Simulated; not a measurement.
This script makes an equation of state with a fit of YHSe, space group P-6m2 with the DFT code, driven from Python.

`eos.py`
```python
"""Energy against volume for YHSe, with a fit."""

import dft as az
from ase.eos import EquationOfState
from ase.units import GPa
import numpy as np

vectors0 = np.array([
    [3.84093134, 0.0, 0.0],
    [-1.92046567, 3.32634411, 0.0],
    [0.0, 0.0, 3.91554956],
])
sites = [
    ("Y", (0.0, 0.0, 0.0)),
    ("H", (1 / 3, 2 / 3, 0.0)),
    ("Se", (2 / 3, 1 / 3, 0.5)),
]


def crystal_on(cell):
    crystal = az.Crystal(lattice=az.Lattice.of(cell))
    for symbol, position in sites:
        crystal = crystal.atom(symbol, position)
    return crystal


def main() -> None:
    # scale the volume, keep shape and fractions
    volumes, energies = [], []
    for scale in np.linspace(0.94, 1.06, 7):
        cell = vectors0 * scale ** (1 / 3)
        calc = crystal_on(cell).calculation()
        calc = calc.functional(az.Functional.PBESOL)
        calc = calc.pseudopotentials("paw")
        calc = calc.basis(550)
        calc = calc.occupations(az.OccupationsMethod.FIXED).kpoints(6, 6, 6)
        r = calc.run(threads=1).report
        volumes.append(abs(np.linalg.det(cell)) / len(sites))
        energies.append(r["free_energy_ev"] / len(sites))
        print(f"V = {volumes[-1]:8.4f} A^3/atom  F = {energies[-1]:.5f} eV/atom")

    eos = EquationOfState(volumes, energies, eos="murnaghan")
    v0, e0, bulk = eos.fit()
    print(f"V0 = {v0:.4f} A^3/atom, E0 = {e0:.5f} eV/atom, B = {bulk / GPa:.1f} GPa")


if __name__ == "__main__":
    main()
```

Its results, one of them left out:

| V (Å³/atom) | F less the lowest row shown (meV/atom) |
| --- | --- |
| 15.675 | ? |
| 16.008 | 0.00 |
| 16.342 | 1.89 |
| 16.675 | 7.30 |
| 17.009 | 15.88 |
| 17.342 | 27.31 |
| 17.676 | 41.29 |

What is the missing energy at 15.675 Å³ an atom?

A third-order Birch-Murnaghan fit, E = E0 + (9 V0 B0 / 16) [(t - 1)³ B' + (t - 1)² (6 - 4t)] with t = (V0/V)^(2/3), through the 6 rows shown gives V0 = 16.008 Å³, B0 = 90.3 GPa, B' = 4.14 and E0 = 0.00 meV. At V = 15.675 Å³, t = 1.01413, and the fit extrapolates to 2.03 meV. The run gave 2.03 meV, a miss of 0.00 meV.

The run is spin-unpolarised. Shape and fractional positions are held along the curve, so the bulk modulus is an upper value where they are free to relax, by a factor of two or more in layered or hydrogen-bonded cells. The structure comes from a database of computed cells and needn't be a stable or known phase. Run time: 21 s on 1 thread of Arm Neoverse V1 (shared host), peak memory 0.42 GiB.
